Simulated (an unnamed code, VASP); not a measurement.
## GeSe: VASP beside the unnamed code

```
Se Ge
1.0
    10.79000    0.00000    0.00000
     0.00000    3.82000    0.00000
     0.00000    0.00000    4.38000
Se Ge
4 4
Direct
  0.14800 0.25000 0.50300
  0.64800 0.25000 0.99700
  0.35200 0.75000 0.00300
  0.85200 0.75000 0.49700
  0.87900 0.25000 0.10600
  0.37900 0.25000 0.39400
  0.62100 0.75000 0.60600
  0.12100 0.75000 0.89400
```

Alike in both runs: task single point; functional PBE; k mesh 3 × 7 × 6; occupations gaussian, width 0.011 eV; no spin polarisation.

```csv
,VASP,unnamed code
version,VASP 6.6.1,unnamed code
potentials or method,"VASP PAW PBE potentials, release 64 (Se, Ge_d)",unnamed-code PAW
plane-wave cutoff (eV),520,420
valence electrons in the cell,80,120
```

```csv
,VASP,unnamed code,unnamed code less VASP
gap on the k mesh at the Fermi level (eV),0.63,0.64,+0.008
least direct gap on the mesh (eV),0.73,0.74,+0.010
pressure (GPa),3.3,3.2,-0.10
largest component of the traceless stress (GPa),0.64,0.63,-0.014
rms of the force components (eV/Å),0.139,0.131,-0.0084
```

Atom by atom the forces differ by 0.011 eV/Å (rms over components). The two sets of potentials don't hold the same shells in valence.

Caveats: an odd mesh through Γ misses points on the zone boundary, where band edges often lie (VASP); odd divisions of the mesh miss points on the zone boundary, where band edges often lie, so the gap on the mesh can be too wide (unnamed code).

How long it took:

|  | VASP | unnamed code |
| --- | --- | --- |
| wall time | not given | 6.1 s |
| run on | 1 core | 4 threads |
| processor | Intel Xeon Platinum 8488C (Sapphire Rapids) | Intel Xeon Platinum 8375C (Ice Lake) |
| launch command | `mpirun -np 1 vasp_std > vasp.out` | `dft run input.yaml --threads 4 --pin off --max-ram 11264MiB --backend cpu --events-out ev --progress --plain --runs-dir out` |

Each time is that of a single run on a shared host, so it is rough. A run may also have computed things that aren't shown. The unnamed code was a development build.
